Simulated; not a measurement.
## TlF across functionals

```
Tl F
1.0
     0.00000    2.74750    3.04000
     2.59000    0.00000    3.04000
     2.59000    2.74750    0.00000
Tl F
1 1
Direct
  0.00000 0.00000 0.00000
  0.50000 0.50000 0.50000
```

Atom numbers follow the list: Tl1, F2.

The cell comes from COD entry 1010462, which wasn't checked; take it as a given geometry. It is an old determination, and later ones may differ.

Spin–orbit coupling is left out, though it moves levels of the heavy atoms by tenths of an eV or more.

One fixed cell is solved with several functionals by LAPW (all electrons), scalar-relativistically. A positive pressure means that the functional wants a larger cell.

Numerical set-up: a Γ-centred 9×9×9 k mesh, Fermi–Dirac smearing of 0.01 eV, basis error target 1 meV/atom, no spin polarisation.

| setting | P (GPa) | gap over the k mesh and a high-symmetry path (eV) | lowest level at Γ above −25 eV, from the valence-band top or, without a gap, the Fermi level (eV) |
| --- | --- | --- | --- |
| PBE | 3.80 | ? | -21.30 |
| LDA | -1.91 | 2.01 | -20.84 |
| PBEsol | 0.70 | 2.04 | -21.13 |
| r²SCAN | 1.53 | ? | -22.55 |

Problem. What belongs in the row "r²SCAN", column "gap over the k mesh and a high-symmetry path (eV)"?

Solution. 2.48.

Problem. Give the missing entry: row "PBE", column "gap over the k mesh and a high-symmetry path (eV)".

Solution. 1.93.

Time and hardware: 4 timed runs behind this (inputs of 2 atoms) needed 29 to 46 s of wall time each, on one thread (processor not recorded). The program was a development build.
